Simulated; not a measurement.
**KYP2O7 — field gradients at the nuclei**

The cell is a computed structure from the Materials Project (it need not be an observed phase).

Space group Cmcm (No. 63); a = 5.7268, b = 9.1883, c = 12.1371 Å.

```
site  Wyckoff  site symmetry       x       y       z
   K       4c            m2m  0.5000  0.8040  0.2500
   Y       4a          2/m..  0.0000  0.0000  0.0000
   P       8f            m..  0.5000  0.1431  0.3708
  O9      16h              1  0.2805  0.9482  0.6243
 O10       8f            m..  0.5000  0.7302  0.5514
 O18       4c            m2m  0.5000  0.7803  0.7500
```

One atom of each set is listed; the run and its k-mesh use a cell of 22 atoms with edges of 5.41, 5.41, 12.14 Å.

Method: Kohn–Sham DFT, r2SCAN, plane waves and PAW, scalar-relativistic, 500 eV cutoff, Γ-centred 5×5×2 k-points, Fermi–Dirac smearing 0.02 eV.

Conventions: |V_zz| ≥ |V_yy| ≥ |V_xx|, η = (V_xx − V_yy)/V_zz, C_Q = eQV_zz/h.

⁴¹K: I = 3/2, Q = 73.40 mb; ¹⁷O: I = 5/2, Q = -25.58 mb. Quadrupole moments are those of Pyykkö's year-2017 table.

Q: Give the quadrupolar parameters of the distinct sites.

A: 

```json
{"site": "K", "atoms": "2", "first shell": "10 O at 2.97–3.21 Å", "V_zz (10²¹ V/m²)": "1.16", "η": "0.37", "C_Q (MHz)": "2.06"}
{"site": "Y", "atoms": "2", "first shell": "6 O at 2.21–2.25 Å", "V_zz (10²¹ V/m²)": "3.46", "η": "0.68", "C_Q (MHz)": "–"}
{"site": "P", "atoms": "4", "first shell": "4 O at 1.50–1.63 Å", "V_zz (10²¹ V/m²)": "6.16", "η": "0.04", "C_Q (MHz)": "–"}
{"site": "O9", "atoms": "8", "first shell": "1 P at 1.51 Å, 1 Y at 2.25 Å, angle 137°; also 2 K at 3.02–3.21 Å", "V_zz (10²¹ V/m²)": "8.09", "η": "0.04", "C_Q (MHz)": "-5.01"}
{"site": "O10", "atoms": "4", "first shell": "1 P at 1.50 Å, 1 Y at 2.21 Å, angle 157°", "V_zz (10²¹ V/m²)": "8.23", "η": "0.18", "C_Q (MHz)": "-5.09"}
{"site": "O18", "atoms": "2", "first shell": "2 P at 1.63 Å, angle 129°; also 2 K at 2.97 Å", "V_zz (10²¹ V/m²)": "12.21", "η": "0.45", "C_Q (MHz)": "-7.55"}
```

At O9 and O10 V_zz points along the shorter of its two bonds, to P (within 3°) in each case. At O18 V_zz runs parallel to the line that joins its two neighbours (within 1°).

Y, P have no stable isotope with a ground-state quadrupole moment in the table, so no C_Q is given.

The largest force is 0.3 eV/Å, so the atoms aren't at the calculated equilibrium and relaxing them would move these values. Without spin–orbit coupling (the program notes it for Y) the gradients can shift by some per cent, and by up to a factor of two, as the program warns.

Hardware: 1 thread of Intel Xeon 6975P-C (Granite Rapids) (x86_64; 32 cores open to the job, memory cap 2.5 GiB, no GPU), a shared host with a load of 0.5 a core. Wall time 49 s, CPU time 49 s, peak memory 1.4 GiB.
